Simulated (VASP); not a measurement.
# ZrS (P4/nmm) in VASP: equation of state, part 2 of 2

VASP 6.6.1. Earlier steps stand in the parts before.

## 3. Equation of state, PBE, 19.09 Å³/atom (volume scaled by 0.96)

Input file INCAR:

```
PREC = Accurate
ENCUT = 520
EDIFF = 1E-7
ISMEAR = -1
SIGMA = 0.05
LREAL = F
LASPH = T
NELM = 60
ALGO = Normal
ISIF = 2
LWAVE = F
LCHARG = F
GGA = PE
NBANDS = 26
```

Input file KPOINTS:

```
Automatic mesh
0
Gamma
  8 8 4
```

Input file POSCAR:

```
ZrS
1.0
    3.5020211455      0.0000000000      0.0000000000
    0.0000000000      3.5020211455      0.0000000000
    0.0000000000      0.0000000000      6.2247192756
Zr S
2 2
Direct
    0.5000000000      0.0000000000      0.8100000000
    0.0000000000      0.5000000000      0.1900000000
    0.5000000000      0.0000000000      0.3100000000
    0.0000000000      0.5000000000      0.6900000000
```

Potentials or basis: VASP PAW PBE potentials, release 64 (Zr_sv, S).

The run is started by

```console
$ cat potpaw_PBE.64/Zr_sv/POTCAR potpaw_PBE.64/S/POTCAR > POTCAR
$ mpirun -np 1 vasp_std > vasp.out
```

Wall time 61 s (1 thread of Intel Xeon Platinum 8488C (Sapphire Rapids), shared host); peak memory 0.21 GiB.

Results (log left out):

* Free energy: -30.9120 eV
* Pressure: -1.9 GPa
* Largest force: 0.725 eV/Å
* Band gap on the k mesh: none (metal or under the smearing width)

## 4. Equation of state, PBE, 19.48 Å³/atom (volume scaled by 0.98)

Input file INCAR:

```
SYSTEM = ZrS
PREC     = Accurate       ! precision mode
ENCUT    = 520            ! plane-wave cutoff, eV
EDIFF    = 1E-7           ! SCF threshold, eV
ISMEAR   = -1             ! smearing method
SIGMA    = 0.05           ! smearing width, eV
LREAL    = .False.        ! projectors in reciprocal space
LASPH    = .True.         ! aspherical terms in the spheres
NELM     = 60             ! most SCF steps
ALGO     = Normal         ! electronic algorithm
ISIF     = 2              ! what is computed and relaxed
LWAVE    = .False.        ! write WAVECAR
LCHARG   = .False.        ! write CHGCAR
GGA      = PE             ! functional
NBANDS   = 26             ! bands
```

Input file KPOINTS:

```
Automatic mesh
0
Gamma
  8 8 4
  0 0 0
```

Input file POSCAR:

```
ZrS
1.0
    3.5261737787      0.0000000000      0.0000000000
    0.0000000000      3.5261737787      0.0000000000
    0.0000000000      0.0000000000      6.2676497307
Zr S
2 2
Direct
    0.5000000000      0.0000000000      0.8100000000
    0.0000000000      0.5000000000      0.1900000000
    0.5000000000      0.0000000000      0.3100000000
    0.0000000000      0.5000000000      0.6900000000
```

Potentials or basis: VASP PAW PBE potentials, release 64 (Zr_sv, S).

The run is started by

```console
$ cat potpaw_PBE.64/Zr_sv/POTCAR potpaw_PBE.64/S/POTCAR > POTCAR
$ mpirun -np 1 vasp_std > vasp.out
```

OUTCAR:

```text
SYSTEM = ZrS
   PREC = Accurate
   ENCUT = 520
   EDIFF = 1E-7
   ISMEAR = -1
   LREAL = .False.
   LASPH = .True.
   NELM = 60
   ISIF = 2
   GGA = PE

 ion  position               nearest neighbor table
   1  0.500  0.000  0.810-   4 2.60   4 2.60   4 2.60   4 2.60   3 3.13   3 3.13   2 3.45   2 3.45
                             2 3.45   2 3.45
   2  0.000  0.500  0.190-   3 2.60   3 2.60   3 2.60   3 2.60   4 3.13   4 3.13   1 3.45   1 3.45
                             1 3.45   1 3.45
   3  0.500  0.000  0.310-   2 2.60   2 2.60   2 2.60   2 2.60   1 3.13   1 3.13
   4  0.000  0.500  0.690-   1 2.60   1 2.60   1 2.60   1 2.60   2 3.13   2 3.13

  LATTYP: Found a simple tetragonal cell.
 ALAT       =     3.5261737787
 C/A-ratio  =     1.7774647888

  Lattice vectors:

 A1 = (   3.5261737787,   0.0000000000,   0.0000000000)
 A2 = (   0.0000000000,   3.5261737787,   0.0000000000)
 A3 = (   0.0000000000,   0.0000000000,   6.2676497307)

Analysis of symmetry for initial positions (statically):
=====================================================================
 Subroutine PRICEL returns:
 Original cell was already a primitive cell.

[... 197 lines left out ...]

 val. band max:        9.3476026889   @ k =   0.2500   0.0000   0.2500
 cond. band min:       9.3553170004   @ k =   0.2500   0.0000   0.0000
 fundamental gap:      0.0077143115
 Fermi energy:         9.3546424637

 k-point     1 :       0.0000    0.0000    0.0000
  band No.  band energies     occupation
      1     -40.4407      2.00000
      2     -40.4030      2.00000
      3     -18.5913      2.00000
      4     -18.4259      2.00000
      5     -18.4259      2.00000
      6     -18.3697      2.00000
[... 1149 lines left out ...]
     25      12.7472      0.00000
     26      12.9727      0.00000

 [... further k-points ...]

------------------------ aborting loop because EDIFF is reached ----------------------------------------

  FORCE on cell =-STRESS in cart. coord.  units (eV):
  Direction    XX          YY          ZZ          XY          YZ          ZX
  --------------------------------------------------------------------------------------
  -------------------------------------------------------------------------------------
  Total       -1.0907235     -1.0907235     -4.0074072      0.0000000     -0.0000000      0.0000000
  in kB      -22.4240014    -22.4240014    -82.3876114      0.0000000     -0.0000000      0.0000000
  external PRESSURE =     -42.4118714 kB  Pullay stress =       0.0000000 kB

 VOLUME and BASIS-vectors are now :
 -----------------------------------------------------------------------------
  energy-cutoff  :      520.00
  volume of cell :       77.93
      direct lattice vectors                 reciprocal lattice vectors
     3.526173779  0.000000000  0.000000000     0.283593510  0.000000000  0.000000000
     0.000000000  3.526173779  0.000000000     0.000000000  0.283593510  0.000000000
     0.000000000  0.000000000  6.267649731     0.000000000  0.000000000  0.159549439

 POSITION                                       TOTAL-FORCE (eV/Angst)
 -----------------------------------------------------------------------------------
      1.76309      0.00000      5.07680        -0.000000      0.000000      0.675358
      0.00000      1.76309      1.19085         0.000000      0.000000     -0.675358
      1.76309      0.00000      1.94297        -0.000000      0.000000      0.261973
      0.00000      1.76309      4.32468        -0.000000      0.000000     -0.261973
 -----------------------------------------------------------------------------------
    total drift:                                0.000000      0.000000      0.000000

  FREE ENERGIE OF THE ION-ELECTRON SYSTEM (eV)
  ---------------------------------------------------
  free  energy   TOTEN  =       -30.8818046392 eV

  energy  without entropy=      -30.8637944686  energy(sigma->0) =      -30.87279955
```

stdout:

```text
POSCAR found type information on POSCAR ZrS
 POSCAR found :  2 types and       4 ions
 scaLAPACK will be used
 LDA part: xc-table for (Slater+PW92), standard interpolation
 POSCAR, INCAR and KPOINTS ok, starting setup
 FFT: planning ... GRIDC
 FFT: planning ... GRID_SOFT
 FFT: planning ... GRID
 WAVECAR not read
 entering main loop
```

Run time: 71 s. Hardware: 1 thread of Intel Xeon Platinum 8488C (Sapphire Rapids), shared host; peak memory 0.22 GiB.

What came out:

```
Free energy            : -30.8818 eV
Pressure               : -4.2 GPa
Largest force          : 0.675 eV/Å
Band gap on the k mesh : none (metal or under the smearing width)
```

## 5. Equation of state, PBE, 20.28 Å³/atom (volume scaled by 1.02)

Input file INCAR:

```
SYSTEM = ZrS
PREC = Accurate ; ENCUT = 520
EDIFF = 1E-7 ; ISMEAR = -1
SIGMA = 0.05 ; LREAL = .FALSE.
LASPH = .TRUE. ; NELM = 100
ALGO = Normal ; ISIF = 2
LWAVE = .FALSE. ; LCHARG = .FALSE.
GGA = PE ; NBANDS = 26
```

Input file KPOINTS:

```
Automatic mesh
0
G
  8 8 4
  0 0 0
```

Input file POSCAR:

```
ZrS
1.0
    3.5735106189      0.0000000000      0.0000000000
    0.0000000000      3.5735106189      0.0000000000
    0.0000000000      0.0000000000      6.3517892973
Zr S
2 2
Direct
    0.5000000000      0.0000000000      0.8100000000
    0.0000000000      0.5000000000      0.1900000000
    0.5000000000      0.0000000000      0.3100000000
    0.0000000000      0.5000000000      0.6900000000
```

The run is started by

```console
$ cat potpaw_PBE.64/Zr_sv/POTCAR potpaw_PBE.64/S/POTCAR > POTCAR
$ mpirun -np 1 vasp_std > vasp.out
```

Wall time 66 s (1 thread of Intel Xeon Platinum 8488C (Sapphire Rapids), shared host); peak memory 0.22 GiB.

The run converged. Its results:

```yaml
Free_energy: -30.7590 eV
Pressure: -8.1 GPa
Largest_force: 0.588 eV/Å
Band_gap_on_the_k_mesh: none (metal or under the smearing width)
```

## 6. Equation of state, PBE, 20.68 Å³/atom (volume scaled by 1.04)

Input file INCAR:

```
SYSTEM = ZrS
PREC     = Accurate       ! precision mode
ENCUT    = 520            ! plane-wave cutoff, eV
EDIFF    = 1E-7           ! SCF threshold, eV
ISMEAR   = -1             ! smearing method
SIGMA    = 0.05           ! smearing width, eV
LREAL    = .FALSE.        ! projectors in reciprocal space
LASPH    = .TRUE.         ! aspherical terms in the spheres
NELM     = 60             ! most SCF steps
ALGO     = Normal         ! electronic algorithm
ISIF     = 2              ! what is computed and relaxed
LWAVE    = .FALSE.        ! write WAVECAR
LCHARG   = .FALSE.        ! write CHGCAR
GGA      = PE             ! functional
NBANDS   = 26             ! bands
```

KPOINTS is that of step 5.

Input file POSCAR:

```
ZrS
1.0
    3.5967158836      0.0000000000      0.0000000000
    0.0000000000      3.5967158836      0.0000000000
    0.0000000000      0.0000000000      6.3930358381
Zr S
2 2
Direct
    0.5000000000      0.0000000000      0.8100000000
    0.0000000000      0.5000000000      0.1900000000
    0.5000000000      0.0000000000      0.3100000000
    0.0000000000      0.5000000000      0.6900000000
```

Potentials or basis: VASP PAW PBE potentials, release 64 (Zr_sv, S).

The run is started by

```console
$ cat potpaw_PBE.64/Zr_sv/POTCAR potpaw_PBE.64/S/POTCAR > POTCAR
$ mpirun -np 1 vasp_std > vasp.out
```

Wall time 85 s (1 thread of Intel Xeon Platinum 8488C (Sapphire Rapids), shared host); peak memory 0.22 GiB.

Results (log left out):

- Free energy: -30.6709 eV
- Pressure: -9.7 GPa
- Largest force: 0.549 eV/Å
- Band gap on the k mesh: none (metal or under the smearing width)

## 7. Equation of state, PBE, 21.07 Å³/atom (volume scaled by 1.06)

Input file INCAR:

```
SYSTEM = ZrS
PREC = Accurate ; ENCUT = 520
EDIFF = 1E-7 ; ISMEAR = -1
SIGMA = 0.05 ; LREAL = .False.
LASPH = .True. ; NELM = 80
ALGO = Normal ; ISIF = 2
LWAVE = .False. ; LCHARG = .False.
GGA = PE ; NBANDS = 26
```

Input file KPOINTS:

```
Automatic mesh
0
Gamma
  8 8 4
  0 0 0
```

Input file POSCAR:

```
ZrS
1.0
    3.6196255196      0.0000000000      0.0000000000
    0.0000000000      3.6196255196      0.0000000000
    0.0000000000      0.0000000000      6.4337569095
Zr S
2 2
Direct
    0.5000000000      0.0000000000      0.8100000000
    0.0000000000      0.5000000000      0.1900000000
    0.5000000000      0.0000000000      0.3100000000
    0.0000000000      0.5000000000      0.6900000000
```

The run is started by

```console
$ cat potpaw_PBE.64/Zr_sv/POTCAR potpaw_PBE.64/S/POTCAR > POTCAR
$ mpirun -np 1 vasp_std > vasp.out
```

It took 62 s on 1 thread of Intel Xeon Platinum 8488C (Sapphire Rapids), shared host; peak memory 0.22 GiB.

It converged, with:

| Property | Result |
| --- | --- |
| Free energy | -30.5674 eV |
| Pressure | -11.2 GPa |
| Largest force | 0.513 eV/Å |
| Band gap on the k mesh | none (metal or under the smearing width) |

## 8. Equation of state, PBE

Potentials or basis: VASP PAW PBE potentials, release 64 (Zr_sv, S).

No new run: the results of the series are fitted here.

Results:

```
Equilibrium volume                        : 18.79 Å³/atom
Bulk modulus at fixed shape and positions : 125 GPa
Pressure derivative of the bulk modulus   : 4.4
```

Energy against volume, from the lowest point:
```
volume (Å³/atom)  energy (meV/atom)
          18.688               0.00
          19.085               1.52
          19.483               9.07
          19.880              22.02
          20.278              39.76
          20.676              61.80
          21.073              87.67
```

Caveat: the cell was scaled at fixed shape and fractional positions, which overstates the stiffness of a crystal with free parameters, most of all of layers and chains.
